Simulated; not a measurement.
A run of the program is set up as follows.

The input input.yaml:

```yaml
crystal:
  lattice:
    - [-2.1, 2.1, 4.0]
    - [2.1, -2.1, 4.0]
    - [2.1, 2.1, -4.0]
  atoms:
    - { symbol: Mo, position: [0.742, 0.742, 0.0] }
    - { symbol: Mo, position: [0.492, 0.992, 0.5] }
    - { symbol: Mo, position: [0.008, 0.508, 0.5] }
    - { symbol: Mo, position: [0.258, 0.258, 0.0] }
    - { symbol: "N", position: [0.75, 0.25, 0.5] }
    - { symbol: "N", position: [0.0, 0.0, 0.0] }
hamiltonian:
  xc: r2scan
  pseudopotentials: { kind: paw }
kpoints:
  mp_grid: { grid: [9, 9, 9] }
  band_path:
    path:
      - [[0.0, 0.0, 0.0], [0.0, 0.0, 0.5], [-0.1378125, 0.1378125, 0.5], [-0.31890625, 0.31890625, 0.31890625], [0.0, 0.0, 0.0], [0.5, 0.5, -0.5], [0.31890625, 0.68109375, -0.31890625], [0.0, 0.5, 0.0], [0.25, 0.25, 0.25], [0.5, 0.5, -0.1378125], [0.5, 0.5, -0.5]]
      - [[0.0, 0.0, 0.5], [0.25, 0.25, 0.25]]
    npoints: 14
scf:
  occupations: { method: fermi_dirac, width: 0.05 }
  n_extra_bands: 15
output:
  forces: true
  stress: true
  eigenvalues: true
  fatbands: false
  write_density: true
  write_potential: true
  elf: true
  volumetric_format: npy
```

Potentials or basis: built-in PAW.

Run with:

```sh
$ dft run input.yaml --threads 2 --pin off --max-ram 5632MiB --backend cpu --events-out ev --progress --plain --runs-dir out
```

Problem. Estimate the band gap on the k mesh.

Solution. None (metal or under the smearing width).

Problem. Estimate the largest force.

Solution. 0.524 eV/Å.

Problem. Estimate the pressure.

Solution. 7.7 GPa.

Forces on the atoms (eV/Å):
```
Mo   0.000  0.000 -0.524
Mo   0.000  0.000 -0.524
Mo   0.000  0.000  0.524
Mo   0.000  0.000  0.524
N    0.000  0.000  0.000
N    0.000  0.000  0.000
```

Caveat: the PAW data sets come from PBE, with cores solved anew for the run's functional, which leaves a small shift of forces and pressure.

The r2SCAN band structure behind this (6 atoms in its input) took 31 s (wall time) on 2 threads of Arm Neoverse V1, with a peak memory of 0.81 GiB. The host was shared with other jobs. The program was a development build.
